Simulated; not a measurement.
Structure: ZnIn2O4 (Fd-3m) from a database of computed structures, at its r2SCAN minimum. It is cubic, Fd-3m (No. 227); a = 8.925 Å in the conventional setting, 12.70 Å³ an atom. Zn has 4 O at 2.02 Å; In has 6 O at 2.18 Å; O has 1 Zn at 2.02 Å and 3 In at 2.18 Å.

```cif
data_structure
_symmetry_space_group_name_H-M 'Fd-3m:1'
_symmetry_Int_Tables_number 227
_cell_length_a 8.9251
_cell_length_b 8.9251
_cell_length_c 8.9251
_cell_angle_alpha 90.000
_cell_angle_beta 90.000
_cell_angle_gamma 90.000
_cell_volume 710.94
loop_
_atom_site_label
_atom_site_type_symbol
_atom_site_symmetry_multiplicity
_atom_site_Wyckoff_symbol
_atom_site_fract_x
_atom_site_fract_y
_atom_site_fract_z
_atom_site_occupancy
Zn1 Zn 8 b 0.25000 0.75000 0.25000 1
In1 In 16 c 0.87500 0.87500 0.12500 1
O1 O 32 e 0.38098 0.88098 0.38098 1
```

The questions ask for values computed with a plane-wave code on this geometry. No magnetic order and no zero-point or thermal motion.

Given (6×6×6 mesh): With PBE the valence top lies at L and the conduction bottom at Γ, 1.38 eV higher; the smallest vertical gap, at Γ, is 1.39 eV. Least and direct gap differ so little that the kind isn't settled.

Q: How does the gap change from PBE to PBE+SOC (6×6×6)?

A: The PBE+SOC gap is indirect, 1.38 eV (L to Γ), below the direct gap of 1.39 eV at Γ. Least and direct gap differ so little that the kind isn't settled. The gap differs by 0.00 eV from PBE's.

Q: How does the gap change from PBE to r2SCAN (6×6×6)?

A: The r2SCAN gap is indirect, 1.92 eV (L to Γ), below the direct gap of 1.94 eV at Γ. Least and direct gap differ so little that the kind isn't settled. The gap differs by +0.54 eV from PBE's.

Q: How does the gap change from PBE to HSE06 (4×4×4)?

A: The HSE06 gap is indirect, 2.95 eV (L to Γ), below the direct gap of 2.97 eV at Γ. Least and direct gap differ so little that the kind isn't settled. The gap differs by +1.57 eV from PBE's.

Q: What does PBE0 give for the gap (4×4×4 mesh)?

A: With PBE0 the valence top lies at L and the conduction bottom at Γ, 3.64 eV higher; the smallest vertical gap, at Γ, is 3.66 eV. Least and direct gap differ so little that the kind isn't settled. The gap differs by +2.26 eV from PBE's.

Q: Relaxed again with PBEsol, is the cell stable at the zone centre, and where do its optical modes lie?

A: The zone-centre optical frequencies run from 75 to 576 cm⁻¹, none imaginary (the rest of the zone wasn't tested). The long-range field leaves the highest mode where it is. The program warns that the force constants, and all that is formed from them, aren't settled on this k mesh.

Q: What do these levels agree on?

A: r2SCAN covers 35 % of the step from PBE to HSE06. For gaps to 0.1 eV, spin-orbit coupling (up to 0.005 eV on PBE's least or direct gap) can be left out. Direct and least gap lie within 0.04 eV at some levels, so the kind of gap isn't settled.

Only the levels marked +SOC include spin-orbit coupling.

The meshes of the hybrids are coarse, so their gaps aren't converged to the digits shown.

Run times: 9 timed runs behind this needed 4.7 s to 1.8 min of wall time each (median 14 s), on one NVIDIA H100 GPU, with 2 threads of AMD EPYC 7R13 (Zen 3). Of these: PBE band structure, 4.7 s; PBEsol relaxation, 8 s; r2SCAN single point, 12 s; r2SCAN relaxation, 17 s; HSE06 single point, 1.8 min; PBE0 single point, 1.8 min. This isn't a like-for-like benchmark. The hosts were shared, and the program was a development build.
